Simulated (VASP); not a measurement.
# Vacuum levels of a slab or layer: vacuum far too thin

Each of these inputs has this fault, where another one for the same material works. The last column compares the two results.

| Material | Functional | What happens |
|---|---|---|
| Bi₂Se₃, sheet | PBE | face levels off by up to 2.688 eV; gap on the mesh 0.161 in place of 0.876 eV |
| InSe, sheet | LDA | energy higher by 222.8 meV/atom; face levels off by up to 3.178 eV |
| MoS₂, sheet | r2SCAN | energy higher by 674.1 meV/atom; face levels off by up to 3.298 eV |
| BN, sheet | LDA | energy higher by 1763.9 meV/atom; face levels off by up to 6.219 eV |

The input for Bi₂Se₃ that works:

INCAR:
```
ALGO = Normal
AMIN = 0.01
DIPOL = 0.5 0.5 0.5
EDIFF = 1E-6
ENCUT = 320
GGA = PE
IDIPOL = 3
ISMEAR = 0
KPAR = 4
LASPH = T
LCHARG = F
LDIPOL = T
LREAL = F
LVACPOTAV = T
LVHAR = T
LWAVE = F
NELM = 120
PREC = Accurate
SIGMA = 0.05
```

KPOINTS:
```
Automatic mesh
0
Gamma
  9 9 1
  0 0 0
```

POSCAR:
```
Bi2Se3
1.0
    4.1840623961      0.0000000000      0.0000000000
    2.0920311980      3.6235043261      0.0000000000
    0.0000000000      0.0000000000     22.0386227158
Se Bi
3 2
Direct
    0.0000000000      0.0000000000      0.5000000000
    0.3333333333      0.3333333333      0.6596883527
    0.6666666667      0.6666666667      0.3403116473
    0.3333333333      0.3333333333      0.4113014898
    0.6666666667      0.6666666667      0.5886985102
```

Commands:
```
cat potpaw_PBE.64/Se/POTCAR potpaw_PBE.64/Bi_d/POTCAR > POTCAR
mpirun -np 4 vasp_std > vasp.out
```

Vacuum (Å): 15 becomes 2.5.

Changes against the working input:
```
(POSCAR)
-    0.0000000000      0.0000000000     22.0386227158
+    0.0000000000      0.0000000000      9.5386227158
-    0.3333333333      0.3333333333      0.6596883527
-    0.6666666667      0.6666666667      0.3403116473
-    0.3333333333      0.3333333333      0.4113014898
-    0.6666666667      0.6666666667      0.5886985102
+    0.3333333333      0.3333333333      0.8689538273
+    0.6666666667      0.6666666667      0.1310461727
+    0.3333333333      0.3333333333      0.2950654869
+    0.6666666667      0.6666666667      0.7049345131
```

The working inputs serve as the yardstick here. Their own meshes and cutoffs needn't be converged.

Cost: 12 timed runs behind this took 0.9 s to 80 min of wall time each (median 26 s), on 4 MPI ranks of various AMD EPYC and Intel Xeon processors. Among them: LDA relaxation (2 runs, 2 to 4 atoms), 1.9 to 5.6 min each; PBE relaxation (5 atoms), 10 min; r2SCAN relaxation (3 atoms), 80 min. The times give a sense of scale, and aren't a controlled comparison. The hosts were shared, so the times are rough.
